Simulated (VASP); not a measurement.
# InPd2 (Pnma) in VASP: single point with PBE

Aim: the single point of InPd2 with PBE.

Everything below comes from runs of VASP 6.6.1. Logs are shortened: lines on timing, memory, paths and dates and some standing lists are left out, and cuts for length are marked.

**1. The structure**

Symmetry: Pnma, No. 62, orthorhombic system. The conventional cell has a = 5.686 Å, b = 4.221 Å, c = 8.306 Å, α = 90.00°, β = 90.00°, γ = 90.00°. In (site symmetry m) is surrounded by 10 Pd at 2.73 to 2.97 Å. Around Pd (site symmetry m) lie 5 In at 2.76 to 2.92 Å and 7 Pd at 2.86 to 2.96 Å. Pd (site symmetry m) is surrounded by 5 In at 2.73 to 2.97 Å and 7 Pd at 2.88 to 3.01 Å.

The cell comes from a database or a generator and needn't be the stable form of this composition.

**2. Single point, PBE**

File INCAR:

```
PREC     = Accurate       # precision mode
ENCUT    = 520            # plane-wave cutoff, eV
EDIFF    = 1E-7           # SCF threshold, eV
ISMEAR   = 0              # smearing method
SIGMA    = 0.1            # smearing width, eV
LREAL    = False          # projectors in reciprocal space
LASPH    = True           # aspherical terms in the spheres
NELM     = 100            # most SCF steps
ALGO     = Fast           # electronic algorithm
ISIF     = 2              # what is computed and relaxed
LWAVE    = False          # write WAVECAR
LCHARG   = True           # write CHGCAR
GGA      = PE             # functional
LELF     = True           # ELF
LVHAR    = True         
NBANDS   = 78             # bands
```

File KPOINTS:

```
Automatic mesh
0
Gamma
  4 4 2
```

File POSCAR:

```
InPd2
1.0
    5.6863733700      0.0000000000      0.0000000000
    0.0000000000      4.2205920500      0.0000000000
    0.0000000000      0.0000000000      8.3060924500
In Pd
4 8
Direct
    0.8246431500      0.2500000000      0.5995031200
    0.1753568500      0.7500000000      0.4004968800
    0.3246431500      0.2500000000      0.9004968800
    0.6753568500      0.7500000000      0.0995031200
    0.9284505600      0.2500000000      0.2689688100
    0.0715494400      0.7500000000      0.7310311900
    0.4284505600      0.2500000000      0.2310311900
    0.5715494400      0.7500000000      0.7689688100
    0.6553370300      0.7500000000      0.4272902400
    0.3446629700      0.2500000000      0.5727097600
    0.1553370300      0.7500000000      0.0727097600
    0.8446629700      0.2500000000      0.9272902400
```

Potentials or basis: VASP PAW PBE potentials, release 64 (In_d, Pd).

Launch:

```sh
$ cat potpaw_PBE.64/In_d/POTCAR potpaw_PBE.64/Pd/POTCAR > POTCAR
$ mpirun -np 1 vasp_std > vasp.out
```

OUTCAR:

```text
PREC = Accurate
   ENCUT = 520
   EDIFF = 1E-7
   ISMEAR = 0
   LREAL = False
   LASPH = True
   NELM = 100
   ISIF = 2
   GGA = PE

 ion  position               nearest neighbor table
   1  0.825  0.250  0.600-  12 2.73   9 2.73   9 2.73  10 2.74   6 2.76   6 2.76   5 2.81   8 2.92
                             8 2.92  10 2.97   2 3.34   2 3.34   3 3.79   3 3.79
   2  0.175  0.750  0.400-  11 2.73  10 2.73  10 2.73   9 2.74   5 2.76   5 2.76   6 2.81   7 2.92
                             7 2.92   9 2.97   1 3.34   1 3.34   4 3.79   4 3.79
   3  0.325  0.250  0.900-  10 2.73  11 2.73  11 2.73  12 2.74   8 2.76   8 2.76   7 2.81   6 2.92
                             6 2.92  12 2.97   4 3.34   4 3.34   1 3.79   1 3.79
   4  0.675  0.750  0.100-   9 2.73  12 2.73  12 2.73  11 2.74   7 2.76   7 2.76   8 2.81   5 2.92
                             5 2.92  11 2.97   3 3.34   3 3.34   2 3.79   2 3.79
   5  0.928  0.250  0.269-   2 2.76   2 2.76   1 2.81   7 2.86   7 2.86  12 2.88   4 2.92   4 2.92
                             9 2.93   9 2.93  11 2.96  11 2.96
   6  0.072  0.750  0.731-   1 2.76   1 2.76   2 2.81   8 2.86   8 2.86  11 2.88   3 2.92   3 2.92
                            10 2.93  10 2.93  12 2.96  12 2.96
   7  0.428  0.250  0.231-   4 2.76   4 2.76   3 2.81   5 2.86   5 2.86  10 2.88   2 2.92   2 2.92
                            11 2.93  11 2.93   9 2.96   9 2.96
   8  0.572  0.750  0.769-   3 2.76   3 2.76   4 2.81   6 2.86   6 2.86   9 2.88   1 2.92   1 2.92
                            12 2.93  12 2.93  10 2.96  10 2.96
   9  0.655  0.750  0.427-   4 2.73   1 2.73   1 2.73   2 2.74   8 2.88   5 2.93   5 2.93   7 2.96
                             7 2.96   2 2.97  10 3.01  10 3.01
  10  0.345  0.250  0.573-   3 2.73   2 2.73   2 2.73   1 2.74   7 2.88   6 2.93   6 2.93   8 2.96
                             8 2.96   1 2.97   9 3.01   9 3.01
  11  0.155  0.750  0.073-   2 2.73   3 2.73   3 2.73   4 2.74   6 2.88   7 2.93   7 2.93   5 2.96
                             5 2.96   4 2.97  12 3.01  12 3.01
  12  0.845  0.250  0.927-   1 2.73   4 2.73   4 2.73   3 2.74   5 2.88   8 2.93   8 2.93   6 2.96
                             6 2.96   3 2.97  11 3.01  11 3.01

  LATTYP: Found a simple orthorhombic cell.
 ALAT       =     4.2205920500
 B/A-ratio  =     1.3472928212
 C/A-ratio  =     1.9679922512

  Lattice vectors:

 A1 = (   0.0000000000,  -4.2205920500,   0.0000000000)
 A2 = (   5.6863733700,   0.0000000000,   0.0000000000)
 A3 = (   0.0000000000,   0.0000000000,   8.3060924500)

Analysis of symmetry for initial positions (statically):
=====================================================================
 Subroutine PRICEL returns:
 Original cell was already a primitive cell.

 Routine SETGRP: Setting up the symmetry group for a
 simple orthorhombic supercell.

 Subroutine GETGRP returns: Found  8 space group operations
 (whereof  2 operations were pure point group operations)
 out of a pool of  8 trial point group operations.

The static configuration has the point symmetry S_2 .
 The point group associated with its full space group is D_2h.

Analysis of symmetry for dynamics (positions and initial velocities):
=====================================================================
 Subroutine PRICEL returns:
 Original cell was already a primitive cell.

 Routine SETGRP: Setting up the symmetry group for a
 simple orthorhombic supercell.

 Subroutine GETGRP returns: Found  8 space group operations
 (whereof  2 operations were pure point group operations)
 out of a pool of  8 trial point group operations.

The dynamic configuration has the point symmetry S_2 .
 The point group associated with its full space group is D_2h.

 Subroutine INISYM returns: Found  8 space group operations
 (whereof  2 operations are pure point group operations),
 and found     1 'primitive' translations

----------------------------------------------------------------------------------------

                                     Primitive cell

  volume of cell :     199.3451

  direct lattice vectors                    reciprocal lattice vectors
     5.686373370  0.000000000  0.000000000     0.175859012  0.000000000  0.000000000
     0.000000000  4.220592050  0.000000000     0.000000000  0.236933584  0.000000000
     0.000000000  0.000000000  8.306092450     0.000000000  0.000000000  0.120393555

  length of vectors
     5.686373370  4.220592050  8.306092450     0.175859012  0.236933584  0.120393555

  position of ions in fractional coordinates (direct lattice)
     0.824643150  0.250000000  0.599503120
     0.175356850  0.750000000  0.400496880
     0.324643150  0.250000000  0.900496880
     0.675356850  0.750000000  0.099503120
[... 42 lines left out ...]
  Shift w.r.t. Gamma in fractional coordinates (k-lattice)
     0.000000000  0.000000000  0.000000000

 Subroutine IBZKPT returns following result:
 ===========================================

 Found     18 irreducible k-points:

 Following reciprocal coordinates:
            Coordinates               Weight
  0.000000  0.000000  0.000000      1.000000
  0.250000  0.000000  0.000000      2.000000
  0.500000  0.000000  0.000000      1.000000
  0.000000  0.250000  0.000000      2.000000
  0.250000  0.250000  0.000000      4.000000
  0.500000  0.250000  0.000000      2.000000
[... 10 lines left out ...]
  0.250000  0.500000  0.500000      2.000000
  0.500000  0.500000  0.500000      1.000000
   k-points           NKPTS =     18   k-points in BZ     NKDIM =     18   number of bands    NBANDS=     78
   number of dos      NEDOS =    301   number of ions     NIONS =     12
   total plane-waves  NPLWV =  86016
   dimension x,y,z NGX =    42 NGY =   32 NGZ =   64
   dimension x,y,z NGXF=    84 NGYF=   64 NGZF=  128
   ions per type =               4   8
   NGX,Y,Z   is equivalent  to a cutoff of  12.28, 12.60, 12.81 a.u.
   NGXF,Y,Z  is equivalent  to a cutoff of  24.56, 25.21, 25.62 a.u.
 SYSTEM =  unknown system
   PREC   = accura    normal or accurate (medium, high low for compatibility)
   ISTART =      0    job   : 0-new  1-cont  2-samecut
   ICHARG =      2    charge: 1-file 2-atom 10-const
   ISPIN  =      1    spin polarized calculation?
   LNONCOLLINEAR =      F non collinear calculations
   LSORBIT =      F    spin-orbit coupling
   LASPH  =      T    aspherical Exc in radial PAW
   ENCUT  =  520.0 eV  38.22 Ry    6.18 a.u.  10.57  7.85 15.44*2*pi/ulx,y,z
   NELM   =    100;   NELMIN=  2; NELMDL= -5     # of ELM steps
   EDIFF  = 0.1E-06   stopping-criterion for ELM
   LREAL  =      F    real-space projection
   EDIFFG = 0.1E-05   stopping-criterion for IOM
   NSW    =      0    number of steps for IOM
   IBRION =     -1    ionic relax: 0-MD 1-quasi-New 2-CG
   NFREE  =      0    steps in history (QN), initial steepest desc. (CG)
   ISIF   =      2    stress and relaxation
   ISYM   =      2    0-nonsym 1-usesym 2-fastsym
   POTIM  = 0.5000    time-step for ionic-motion
   TEBEG  =    0.0;   TEEND  =   0.0 temperature during run
   PSTRESS=    0.0 pullay stress
   NELECT =     132.0000    total number of electrons
   NUPDOWN=      -1.0000    fix difference up-down
   EMIN   =  10.00;   EMAX   =-10.00  energy-range for DOS
   EFERMI =   0.00;   METHOD = LEGACY
   ISMEAR =     0;   SIGMA  =   0.10  broadening in eV -4-tet -1-fermi 0-gaus
   EFERMI_NEDOS =   21; number of points for ismear=-14 and -15
   IALGO  =     68    algorithm
   IMIX   =      4    mixing-type and parameters
     AMIX     =   0.40;   BMIX     =  1.00
     AMIX_MAG =   1.60;   BMIX_MAG =  1.00
  volume/ion in A,a.u.               =      16.61       112.10
  Fermi-wavevector in a.u.,A,eV,Ry     =   1.426913  2.696475 27.702578  2.036082
  Thomas-Fermi vector in A             =   2.547139
   LORBIT       =      0    0 simple, 1 ext, 2 COOP (PROOUT), +10 PAW based schemes
   GGA     = PE    functional components
   LHFCALC =     F    Hartree Fock is set to
   AEXX    =    0.0000 exact exchange contribution
   IVDW    =     0    specifies the selected vdW correction
   LEPSILON=     F    determine dielectric tensor
   LRPA    =     F    only Hartree local field effects (RPA)
 non-spin polarized calculation
 RMM-DIIS sequential band-by-band and
 Gauss-broadening in eV      SIGMA  =   0.10
  energy-cutoff  :      520.00
  volume of cell :      199.35
 maximum number of plane-waves:      5392
   NGX = 21   NGY = 15   NGZ = 31

 number of electron     131.9999993 magnetization

 Free energy of the ion-electron system (eV)
  ---------------------------------------------------
  ext. energy  EPLUGINS =         0.00000000
  ---------------------------------------------------
  free energy    TOTEN  =       -57.87936961 eV

  energy without entropy =      -57.84644815  energy(sigma->0) =      -57.86290888

 E-fermi :  10.0697     XC(G=0): -12.4922

 val. band max:       10.0191300777   @ k =   0.2500   0.5000   0.5000
 cond. band min:      10.0697091276   @ k =   0.2500   0.2500   0.0000
 fundamental gap:      0.0505790499
 Fermi energy:        10.0697076958

 k-point     1 :       0.0000    0.0000    0.0000
  band No.  band energies     occupation
      1      -4.3659      2.00000
      2      -4.3529      2.00000
      3      -4.3471      2.00000
      4      -4.3410      2.00000
      5      -4.3247      2.00000
      6      -4.3121      2.00000
[... 1447 lines left out ...]
     77      17.3853      0.00000
     78      17.3853      0.00000

------------------------ aborting loop because EDIFF is reached ----------------------------------------

  FORCE on cell =-STRESS in cart. coord.  units (eV):
  Direction    XX          YY          ZZ          XY          YZ          ZX
  --------------------------------------------------------------------------------------
  -------------------------------------------------------------------------------------
  Total        4.2451018      5.0401284      4.0825588     -0.0000000      0.0000000      0.0000000
  in kB       34.1187559     40.5085479     32.8123641     -0.0000000      0.0000000      0.0000000
  external PRESSURE =      35.8132226 kB  Pullay stress =       0.0000000 kB

 VOLUME and BASIS-vectors are now :
 -----------------------------------------------------------------------------
  energy-cutoff  :      520.00
  volume of cell :      199.35
      direct lattice vectors                 reciprocal lattice vectors
     5.686373370  0.000000000  0.000000000     0.175859012  0.000000000  0.000000000
     0.000000000  4.220592050  0.000000000     0.000000000  0.236933584  0.000000000
     0.000000000  0.000000000  8.306092450     0.000000000  0.000000000  0.120393555

 POSITION                                       TOTAL-FORCE (eV/Angst)
 -----------------------------------------------------------------------------------
      4.68923      1.05515      4.97953        -0.021897     -0.000000      0.016534
      0.99714      3.16544      3.32656         0.021897     -0.000000     -0.016534
      1.84604      1.05515      7.47961        -0.021897      0.000000     -0.016534
      3.84033      3.16544      0.82648         0.021897     -0.000000      0.016534
      5.27952      1.05515      2.23408         0.006817     -0.000000     -0.047237
      0.40686      3.16544      6.07201        -0.006817      0.000000      0.047237
      2.43633      1.05515      1.91897         0.006817     -0.000000      0.047237
      3.25004      3.16544      6.38713        -0.006817     -0.000000     -0.047237
      3.72649      3.16544      3.54911         0.005688     -0.000000      0.037107
      1.95988      1.05515      4.75698        -0.005688     -0.000000     -0.037107
      0.88330      3.16544      0.60393         0.005688      0.000000     -0.037107
      4.80307      1.05515      7.70216        -0.005688     -0.000000      0.037107
 -----------------------------------------------------------------------------------
    total drift:                                0.000000     -0.000000      0.000000

  FREE ENERGIE OF THE ION-ELECTRON SYSTEM (eV)
  ---------------------------------------------------
  free  energy   TOTEN  =       -57.8793696091 eV

  energy  without entropy=      -57.8464481463  energy(sigma->0) =      -57.86290888
```

Wall time 4.9 min (1 thread of AMD EPYC 9R45 (Zen 5), shared host); peak memory 0.36 GiB.

Results:

- Free energy: -57.8794 eV
- Pressure: 3.6 GPa
- Largest force: 0.048 eV/Å
- Band gap on the k mesh: none (metal or under the smearing width)

Forces on the atoms (eV/Å):
```
In  -0.022  0.000  0.017
In   0.022  0.000 -0.017
In  -0.022  0.000 -0.017
In   0.022  0.000  0.017
Pd   0.007  0.000 -0.047
Pd  -0.007  0.000  0.047
Pd   0.007  0.000  0.047
Pd  -0.007  0.000 -0.047
Pd   0.006  0.000  0.037
Pd  -0.006  0.000 -0.037
Pd   0.006  0.000 -0.037
Pd  -0.006  0.000  0.037
```

Levels at points of the mesh, in eV from the Fermi level:
| k point | band 62 | band 63 | band 64 | band 65 | band 66 | band 67 | band 68 | band 69 | band 70 | band 71 |
| --- | --- | --- | --- | --- | --- | --- | --- | --- | --- | --- |
| (0.00, 0.00, 0.00) | -0.82 | -0.81 | -0.49 | -0.38 | -0.16 | -0.11 | 0.71 | 0.85 | 1.65 | 2.89 |
| (0.50, 0.00, 0.00) | -1.41 | -1.30 | -1.30 | -0.84 | -0.84 | 3.01 | 3.01 | 3.08 | 3.08 | 4.22 |
| (0.00, 0.50, 0.00) | -1.31 | -1.09 | -1.09 | -0.88 | -0.88 | -0.76 | -0.76 | 2.21 | 2.21 | 2.98 |
| (0.50, 0.50, 0.00) | -1.53 | -1.53 | -1.53 | -0.20 | -0.20 | -0.20 | -0.20 | 0.82 | 0.82 | 0.82 |
| (0.00, 0.00, 0.50) | -0.89 | -0.61 | -0.61 | -0.12 | -0.12 | 0.35 | 0.35 | 1.65 | 1.65 | 1.78 |
| (0.50, 0.00, 0.50) | -1.41 | -0.82 | -0.82 | 0.31 | 0.31 | 0.60 | 0.60 | 3.72 | 3.72 | 3.84 |
| (0.00, 0.50, 0.50) | -1.53 | -1.09 | -1.09 | -0.76 | -0.76 | 0.35 | 0.35 | 0.74 | 0.74 | 2.36 |
| (0.50, 0.50, 0.50) | -1.51 | -1.51 | -1.51 | -0.27 | -0.27 | -0.27 | -0.27 | 1.83 | 1.83 | 1.83 |

Caveat: the k mesh is coarse (spacing up to 0.38 Å⁻¹), so the values aren't converged.
